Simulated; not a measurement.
LaTe:

```xyz
2
Lattice="0.0000 3.2180 3.2180 3.2180 0.0000 3.2180 3.2180 3.2180 0.0000" Properties=species:S:1:pos:R:3 pbc="T T T"
La    0.0000    0.0000    0.0000
Te    3.2180    3.2180    3.2180
```

```yaml
Program: an electronic-structure code
Task: relaxation of cell and atoms
Functional: BLYP
Potentials_or_basis: built-in PAW
Cutoff: "420 eV (not typed: the program's choice for these potentials)"
k_mesh: 7 × 7 × 7
Occupations: fermi-dirac, width 0.05 eV
Spin: no spin polarisation
```

At the start: volume 33.32 Å³/atom.

Problem. Where does the relaxation end?

Solution. It ends after 5 steps and the volume is 36.35 Å³/atom (+9.1 %); space group Fm-3m (No. 225, to 0.05 Å).

Step by step:
| step | energy change (eV) | largest force (eV/Å) | volume (Å³) |
| --- | --- | --- | --- |
| 1 | 0.0000 | 0.0000 | 66.65 |
| 2 | -0.0539 | 0.0000 | 77.08 |
| 3 | -0.0867 | 0.0000 | 73.42 |
| 4 | -0.0876 | 0.0000 | 72.71 |
| 5 | -0.0883 | 0.0000 | 72.71 |

Final structure:
```xyz
2
Lattice="0.0000 3.3127 3.3127 3.3127 0.0000 3.3127 3.3127 3.3127 0.0000" Properties=species:S:1:pos:R:3 pbc="T T T"
La    0.0000    0.0000    0.0000
Te    3.3127    3.3127    3.3127
```

Caveat: the plane-wave basis is chosen anew once the cell has moved, so the energies of steps on either side of that aren't comparable; the PAW data sets come from PBE, with cores solved anew for the run's functional, which leaves a small shift of forces and pressure.

Timing: the BLYP cell relaxation behind this (2 atoms in its input) took 5 s (wall time) on 2 threads of Intel Xeon Platinum 8375C (Ice Lake), with a peak memory of 0.44 GiB. Command: `dft run input.yaml --threads 2 --pin off --max-ram 5632MiB --backend cpu --events-out ev --progress --plain --runs-dir out`. The host was shared with other jobs. The program was a development build.
